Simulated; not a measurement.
## Fe2B

The computed numbers are results of r²SCAN, scalar-relativistic (collinear spin) in a plane-wave PAW code at 500 eV, 10×10×10 k-mesh, Gaussian smearing of 0.05 eV. The datasets are the program's generated set soft_2.

```
CELL_PARAMETERS angstrom
-2.54707 2.54707 2.11557
2.54707 -2.54707 2.11557
2.54707 2.54707 -2.11557
ATOMIC_POSITIONS crystal
Fe 0.66791 0.16791 0.83582
Fe 0.16791 0.33209 0.50000
Fe 0.33209 0.83209 0.16418
Fe 0.83209 0.66791 0.50000
B 0.25000 0.25000 0.00000
B 0.75000 0.75000 0.00000
```

The chain of runs began from a cell as deposited in COD, expanded in volume.

The geometry is fixed. Moments are started on Fe in several ways. Signs follow the order of those atoms.

The starts:
- ferromagnetic
- no spin polarisation
- antiferromagnetic in the cell, signs +-+-
- antiferromagnetic in the cell, signs ++--
- small parallel moments

Q: Which start ends lowest, and how far above it lies the solution without spin polarisation?

A: Lowest, alike within 0.5 meV/atom: ferromagnetic; small parallel moments (which grew into the full parallel moments). Without spin polarisation the energy is 480 meV/atom higher.

| start | largest typed moment (μB) | ΔE (meV/atom) | gap on the mesh (eV) | P (GPa) | final spin moments (μB) |
| --- | --- | --- | --- | --- | --- |
| ferromagnetic | 2.71 | 0.0 | metal | 0.1 | Fe 2.45; B -0.18 |
| no spin polarisation | 0.00 | 479.7 | metal | -25.6 | none |
| antiferromagnetic in the cell, signs +-+- | 2.50 | 179.8 | metal | -1.6 | Fe 2.14, -2.14 |
| antiferromagnetic in the cell, signs ++-- | 2.50 | 278.7 | metal | -2.9 | Fe 2.04, -2.04 |
| small parallel moments | 0.50 | 0.0 | metal | 0.1 | Fe 2.45; B -0.18 |

1 further start is left out (unconverged or without a whole record).

The program noted a lower state or an instability beside: antiferromagnetic in the cell, signs +-+-; antiferromagnetic in the cell, signs ++--. The lower rows of the table may be what it saw.

The atoms aren't at rest in: no spin polarisation (forces up to 0.21 eV/Å); antiferromagnetic in the cell, signs +-+- (forces up to 0.30 eV/Å); antiferromagnetic in the cell, signs ++-- (forces up to 0.34 eV/Å), so relaxing would lower these rows.

The cell was relaxed in the state of the first row, and its shape doesn't suit: antiferromagnetic in the cell, signs +-+- (uneven stress of 4.9 GPa); antiferromagnetic in the cell, signs ++-- (uneven stress of 2.5 GPa).

r²SCAN tends to overstate moments and magnetic energies in metals.

Without spin polarisation the pressure is 25.6 GPa lower than in the lowest state, so the magnetic solution wants the larger cell.

Only orders that fit these small cells were tried, so the real crystal's order may be another.

Site moments are of spin, integrated over atomic spheres.

The state of the open shells isn't shown to be the lowest.

Run times: 6 of the runs behind this (inputs of 6 atoms) took 15 s to 3.6 min of wall time each (median 2.1 min), on 4 threads of Arm Neoverse N1. Of these: r2SCAN single point (4 runs), 15 s to 3.6 min each; r2SCAN fixed-volume relaxation, 2.3 min. Launch command: `dft run input.yaml --threads 4 --pin off --max-ram 7168MiB --backend cpu --events-out ev --progress --plain --runs-dir out`. Each time covers all that its run computed. The hosts were shared with other jobs. The program was a development build.
